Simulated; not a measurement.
SrZn2N2 (P-3m1) from a database of computed structures at its r2SCAN geometry, run in a plane-wave code at 3 levels of theory. No magnetic order and no zero-point or thermal motion.

The LDA input:
```yaml
crystal:
  lattice:
    - [3.5273788512, 0.0, 0.0]
    - [-1.7636894256, 3.0547996939, 0.0]
    - [0.0, 0.0, 6.2243226358]
  atoms:
    - { symbol: Sr, position: [0.0, 0.0, 0.5] }
    - { symbol: Zn, position: [0.6666666667, 0.3333333333, 0.1286046732] }
    - { symbol: Zn, position: [0.3333333333, 0.6666666667, 0.8713953268] }
    - { symbol: "N", position: [0.6666666667, 0.3333333333, 0.776843029] }
    - { symbol: "N", position: [0.3333333333, 0.6666666667, 0.223156971] }
kpoints:
  mp_grid: { grid: [12, 12, 4] }
  band_path:
    path:
      - [0.0, 0.0, 0.0]
      - [0.5, 0.0, 0.0]
      - [0.3333333333, 0.3333333333, 0.0]
      - [0.0, 0.0, 0.5]
      - [0.5, 0.0, 0.5]
      - [0.3333333333, 0.3333333333, 0.5]
    npoints: 1
hamiltonian:
  xc: lda
scf:
  occupations: { method: fixed }
  n_extra_bands: 5
output:
  forces: true
  stress: true
  eigenvalues: true
```

Main results, then, where recorded, the levels near the gap in eV from the Fermi energy (columns number the bands from 0), one row a point of the path (Γ, M, K, A, L, H):
```
Crystal: 5 atoms, lattice volume = 67.070 Å³
Symmetry: 12 space group operations
Space group: P-3m1 (ITA 164)
```
```
Basis set: ecut = 420 eV, 1299 PW (Γ)
Bands: 27, of which v1, the nominal top of the filled ones, is band 22 counted from 1 (21 counted from 0)
k-points: 69 of 576
Free energy (F): -10686.649020 eV
Fermi energy:    10.149134 eV
--- Forces (eV/Å), atoms counted from 1 ---
  atom   1  Sr      0.00000      0.00000      0.00000
  atom   2  Zn      0.00000      0.00000      0.02225
  atom   3  Zn      0.00000      0.00000    -0.02225
  atom   4  N       0.00000      0.00000      0.07991
  atom   5  N       0.00000      0.00000    -0.07991
--- Stress (GPa, compression-positive) ---
       -6.383060       0.000000       0.000000
        0.000000      -6.383060       0.000000
        0.000000       0.000000      -6.634769
  P = ⅓ Tr σ = -6.4670 GPa (-64.670 kbar)
```
```tsv
band_17	band_18	band_19	band_20	band_21	band_22	band_23	band_24
-0.974	-0.974	-0.124	0.000	0.000	0.547	2.949	3.441
-3.597	-2.087	-2.063	-1.941	-1.235	1.904	4.493	5.054
-4.320	-4.246	-1.656	-1.656	-1.485	4.372	4.372	5.189
-1.524	-0.592	-0.592	-0.482	-0.482	2.385	2.449	3.450
-4.241	-2.748	-2.478	-0.763	-0.722	2.005	3.730	3.936
-4.231	-3.634	-2.145	-1.786	-1.786	3.932	3.932	5.845
```

With LDA the gap is 0.55 eV and direct, at Γ.

PBE+SOC. Against the first input these blocks differ (the band path and keys that only write files left aside):
```yaml
hamiltonian:
  xc: pbe
scf:
  occupations: { method: fermi_dirac, width: 0.02 }
  n_extra_bands: 10
magnetization:
  noncollinear: true
  spin_orbit: true
```

```
Basis set: ecut = 420 eV, 1299 PW (Γ)
Bands: 54, of which v1, the nominal top of the filled ones, is band 44 counted from 1 (43 counted from 0)
k-points: 69 of 576
Free energy (F): -10952.315140 eV
Fermi energy:    10.827868 eV
--- Forces (eV/Å), atoms counted from 1 ---
  atom   1  Sr      0.00000      0.00000      0.00000
  atom   2  Zn      0.00000      0.00000      0.08436
  atom   3  Zn      0.00000      0.00000    -0.08436
  atom   4  N       0.00000      0.00000    -0.19733
  atom   5  N       0.00000      0.00000      0.19733
--- Stress (GPa, compression-positive) ---
        3.547078       0.000000       0.000000
        0.000000       3.547078       0.000000
        0.000000       0.000000       3.315651
  P = ⅓ Tr σ = 3.4699 GPa (34.699 kbar)
```
```tsv
band_34	band_35	band_36	band_37	band_38	band_39	band_40	band_41	band_42	band_43	band_44	band_45	band_46	band_47	band_48	band_49
-1.265	-1.265	-1.239	-1.239	-0.420	-0.420	-0.290	-0.290	-0.286	-0.286	0.274	0.274	2.736	2.736	3.241	3.241
-3.846	-3.846	-2.397	-2.397	-2.327	-2.327	-2.204	-2.204	-1.512	-1.512	1.671	1.671	4.264	4.264	4.802	4.802
-4.544	-4.544	-4.493	-4.493	-1.976	-1.976	-1.919	-1.919	-1.758	-1.758	4.126	4.126	4.129	4.129	4.957	4.957
-1.775	-1.775	-0.882	-0.882	-0.867	-0.867	-0.770	-0.770	-0.755	-0.755	2.114	2.114	2.229	2.229	3.223	3.223
-4.468	-4.468	-3.022	-3.022	-2.748	-2.748	-1.049	-1.049	-1.016	-1.016	1.788	1.788	3.493	3.493	3.713	3.713
-4.475	-4.475	-3.902	-3.902	-2.400	-2.400	-2.069	-2.069	-2.064	-2.064	3.677	3.677	3.709	3.709	5.613	5.613
```

PBE+SOC gives a direct gap of 0.56 eV at Γ. The mean pressure at these positions is +3.47 GPa, compression counted positive.

r2SCAN. Against the first input these blocks differ (the band path and keys that only write files left aside):
```yaml
hamiltonian:
  xc: r2scan
```

```
Basis set: ecut = 500 eV, 1691 PW (Γ)
Bands: 27, of which v1, the nominal top of the filled ones, is band 22 counted from 1 (21 counted from 0)
k-points: 69 of 576
Free energy (F): -10978.240970 eV
Fermi energy:    10.359723 eV
--- Forces (eV/Å), atoms counted from 1 ---
  atom   1  Sr      0.00000      0.00000      0.00000
  atom   2  Zn      0.00000      0.00000    -0.00268
  atom   3  Zn      0.00000      0.00000      0.00268
  atom   4  N       0.00000      0.00000      0.00133
  atom   5  N       0.00000      0.00000    -0.00133
--- Stress (GPa, compression-positive) ---
       -0.000428       0.000000       0.000000
        0.000000      -0.000428       0.000000
        0.000000       0.000000      -0.022480
  P = ⅓ Tr σ = -0.0078 GPa (-0.078 kbar)
```
```tsv
band_17	band_18	band_19	band_20	band_21	band_22	band_23	band_24
-0.986	-0.986	-0.150	0.000	0.000	0.941	3.455	3.940
-3.633	-2.162	-2.104	-1.927	-1.256	2.272	5.033	5.542
-4.353	-4.264	-1.700	-1.700	-1.527	4.832	4.832	5.778
-1.449	-0.605	-0.605	-0.476	-0.476	2.757	2.939	3.927
-4.255	-2.803	-2.515	-0.789	-0.765	2.423	4.163	4.512
-4.267	-3.682	-2.152	-1.834	-1.834	4.392	4.392	6.345
```

The r2SCAN gap is direct at Γ: 0.94 eV. The mean stress is close to zero (-0.01 GPa).

Totals of different functionals, or with and without spin-orbit coupling, can't be compared.

Only the levels marked +SOC include spin-orbit coupling.

Time and hardware: 6 timed runs behind this (inputs of 5 atoms) took 2.7 to 27 s of wall time each (median 9.4 s), on 4 threads of Arm Neoverse V1. Of these: LDA single point, 2.7 s; PBE band structure, 3.5 s; r2SCAN single point, 6.1 s; PBE relaxation, 13 s; r2SCAN relaxation, 27 s. Launch command: `dft run input.yaml --threads 4 --pin off --max-ram 5529MiB --backend cpu --events-out ev --progress --plain --runs-dir out`. The times give a sense of scale, and aren't a controlled comparison. The hosts were shared, so the times are rough. The program was a development build.
